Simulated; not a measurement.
A one-shot G0W0 calculation of a 4-atom cell of SnS (Cmcm) from a materials database with the program, at the level G0W0@PBE with 708 empty bands, a screening cutoff of 220 eV and a 4×4×4 mesh. Cell and atoms come from a relaxation with r2SCAN+rVV10.

The input:
```yaml
crystal:
  lattice:
    - [2.0302867242, -5.7895471808, 0.0]
    - [2.0302867242, 5.7895471808, 0.0]
    - [0.0, 0.0, 4.0646078198]
  atoms:
    - { symbol: Sn, position: [0.8747565325, 0.1252434675, 0.75] }
    - { symbol: Sn, position: [0.1252434675, 0.8747565325, 0.25] }
    - { symbol: S, position: [0.6524399757, 0.3475600243, 0.75] }
    - { symbol: S, position: [0.3475600243, 0.6524399757, 0.25] }
kpoints:
  mp_grid: { grid: [4, 4, 4] }
hamiltonian:
  xc: pbe
scf:
  occupations: { method: fixed }
gw:
  n_empty_bands: 708
  ecut_chi: 220
  qp_bands: [v2, c2]
  qp_kpoints: band_edges
  screening: { model: contour_deformation }
```

It took 68 s on 1 × NVIDIA H100 80GB HBM3 with 4 threads of AMD EPYC 7R13 Processor (Zen 3) (shared host), load about 2.6 per core; peak host memory 3.5 GiB.

Output, abridged:
```
Pseudopotential: Sn, paw, valence charge 14, recommended cutoff 420 eV (normal)
Pseudopotential: S, paw, valence charge 6, recommended cutoff 420 eV (normal)
Functional definition: PBE
  parameter kappa = 0.804
  parameter beta = 0.06672455060314922
  exchange = pbe_x(kappa = kappa, mu = beta*pi^2/3)
  correlation = pbe_c(beta = beta)
Crystal: 4 atoms, lattice volume = 95.554 Å³
Basis set: ecut = 420 eV, 1889 PW (Γ)
Bands: 24, of which v1, the nominal top of the filled ones, is band 20 counted from 1 (19 counted from 0)
Symmetry: 8 space group operations
Space group: Cmcm (ITA 63)
k-points: 21 of 64
preconditioner: auto → Resta (q_TF=auto, 2.360 Å⁻¹)  ε∞=3.2  [insulator: Δε(μ)=0.423 eV  ℏωp=24.0 eV]
Free energy (F): -13854.306558 eV
Fermi energy:    8.447921 eV
--- Per-component energies (eV) ---
  E_band       = -195.891576
  E_kinetic    = 584.229821
  E_local      = -2131.935214
  E_nonlocal   = -8.184319
  E_hartree    = 1219.714086
  E_xc         = -960.907989
  E_vxc        = -368.290582
  E_paw        = -9467.595152
  E_vpaw       = -711.141862
  E_ewald      = -3089.627793
--- G₀W₀: contour deformation, 8 samples at zero and on the imaginary axis and 1 off it, 64 q-points, 708 empty bands' worth ---
    ik  band        ε_KS         Σx   Σc(E_QP)       V_xc       Z   E_QP_lin       E_QP  E_QP is
     0    19      6.4533   -17.4707     2.2746   -14.6611  0.7094     5.9102     5.9184  root
     0    20      7.9447   -16.9651     1.2712   -15.1378  0.7330     7.3814     7.3886  root
     0    21     12.0682    -5.6604    -4.3708    -9.8825  0.7666    11.9199    11.9195  root
     0    22     12.6489    -8.3387    -4.9181   -13.1920  0.7202    12.5842    12.5841  root
     2    19      8.1184   -16.3332     0.6567   -15.1398  0.7465     7.5764     7.5817  root
     2    20      8.1184   -16.3332     0.6567   -15.1398  0.7465     7.5764     7.5817  root
     2    21      9.6745    -8.6728    -3.5749   -12.1068  0.7680     9.5338     9.5335  root
     2    22      9.6745    -8.6728    -3.5749   -12.1068  0.7680     9.5338     9.5335  root
     3    19      7.5483   -16.5877     1.0268   -15.0379  0.7358     7.0191     7.0253  root
     3    20      7.8003   -16.6674     1.1462   -14.9664  0.7360     7.2385     7.2455  root
     3    21     10.2428    -8.7281    -3.7759   -12.3704  0.7645    10.1096    10.1093  root
     3    22     11.4650    -8.4773    -4.3327   -12.7435  0.7469    11.3985    11.3984  root
     4    19      6.9175   -16.2108     1.3456   -14.3138  0.7305     6.3580     6.3661  root
     4    20      7.9180   -16.4194     0.8871   -14.9775  0.7422     7.3568     7.3633  root
     4    21     10.2231    -8.5883    -3.8881   -12.3740  0.7648    10.1209    10.1206  root
     4    22     11.0268    -9.4805    -4.0238   -13.4272  0.7499    10.9498    10.9497  root
     6    19      7.6024   -15.7399     0.9491   -14.2671  0.7405     7.0725     7.0787  root
     6    20      8.4479   -15.6078     0.0986   -14.9754  0.7559     7.9095     7.9141  root
     6    21      9.9763    -8.7157    -3.5774   -12.1503  0.7647     9.8338     9.8335  root
     6    22     10.0173    -9.4318    -3.7009   -12.9951  0.7621     9.8800     9.8797  root
     8    19      6.5101   -16.9161     1.9127   -14.3980  0.7188     5.8940     5.9046  root
     8    20      6.5101   -16.9161     1.9127   -14.3980  0.7188     5.8940     5.9046  root
     8    21     11.1384    -7.8305    -4.1230   -11.8465  0.7595    11.0315    11.0313  root
     8    22     11.1384    -7.8305    -4.1230   -11.8465  0.7595    11.0315    11.0313  root
     9    19      7.4595   -14.9431     0.8505   -13.5735  0.7410     6.9343     6.9404  root
     9    20      8.3580   -14.9195     0.0134   -14.3932  0.7572     7.8409     7.8451  root
     9    21     10.0587    -9.3699    -3.6001   -12.8017  0.7645     9.8908     9.8904  root
     9    22     10.0684    -8.4735    -3.7742   -12.1413  0.7676     9.9622     9.9620  root
    13    19      6.9108   -15.5849     1.0966   -13.9315  0.7350     6.3458     6.3540  root
    13    20      7.8621   -16.4191     1.0044   -14.8563  0.7403     7.2970     7.3037  root
    13    21      9.9192    -9.1869    -3.7769   -12.8430  0.7681     9.7985     9.7983  root
    13    22     10.8852    -9.1999    -4.0535   -13.1736  0.7524    10.8054    10.8052  root
    14    19      7.0337   -16.2454     1.2569   -14.4084  0.7342     6.4453     6.4536  root
    14    20      7.0337   -16.2454     1.2569   -14.4084  0.7342     6.4453     6.4536  root
    14    21     10.2699    -9.0705    -3.7245   -12.6706  0.7626    10.1458    10.1454  root
    14    22     10.2699    -9.0705    -3.7245   -12.6706  0.7626    10.1458    10.1454  root
  […]
```

The points are ik 0 = (0, 0, 0) (Γ), ik 2 = (0, 0, -1/2), ik 3 = (0, 1/4, 0), ik 4 = (0, 1/4, 1/4), ik 6 = (0, -1/2, 0), ik 8 = (0, -1/2, -1/2), ik 9 = (1/4, 1/4, 0), ik 13 = (1/4, -1/2, 1/4), ik 14 = (1/4, -1/2, -1/2), ik 18 = (-1/2, -1/2, 0), ik 19 = (-1/2, -1/2, 1/4); band 20 is the last filled one.

G0W0 moves the gap on the mesh from 0.43 eV (PBE) to 0.82 eV (k = (0, -1/2, 0) to k = (-1/2, -1/2, 0)). Renormalisation factors Z lie between 0.71 and 0.78. G0W0 here is at a finite number of bands, screening cutoff and k mesh, not at the basis limit.

No spin polarisation and no zero-point or thermal motion.

Spin-orbit coupling is left out, which matters wherever the heavy atoms make up the band edges.

For so narrow a gap this mesh doesn't settle the screening, and the bands and cutoff are finite.
